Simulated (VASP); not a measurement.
# AgPt3: equation of state with PBEsol

The system is AgPt3.

```
Pt Ag
1.0
     3.90000    0.00000    0.00000
     0.00000    3.90000    0.00000
     0.00000    0.00000    3.90000
Pt Ag
3 1
Direct
  0.50000 0.50000 0.00000
  0.50000 0.00000 0.50000
  0.00000 0.50000 0.50000
  0.00000 0.00000 0.00000
```

```yaml
Program: VASP 6.6.1
Task: equation of state
Functional: PBEsol
Potentials_or_basis: VASP PAW PBE potentials, release 64 (Pt, Ag)
Cutoff: 520 eV
k_mesh: 7 × 7 × 7
Occupations: fermi-dirac, width 0.05 eV
Spin: no spin polarisation
```

```yaml
Equilibrium_volume: 15.27 Å³/atom
Bulk_modulus: 242 GPa
Pressure_derivative_of_the_bulk_modulus: 5.5
```

Energy against volume, from the lowest point:
```
volume (Å³/atom)  energy (meV/atom)
          13.940             105.62
          14.237              60.55
          14.533              28.94
          14.830               9.23
          15.126               0.00
          15.423               0.04
          15.720               8.21
```

All runs of the series together: 5.2 min on 1 thread of Intel(R) Xeon(R) Platinum 8175M CPU @ 2.50GHz (Skylake/Cascade Lake), with other jobs on the host.

Caveat: the PAW data sets were made with another functional, which shifts forces and pressure a little. The run has no spin-orbit coupling, so splittings on Pt are missing.
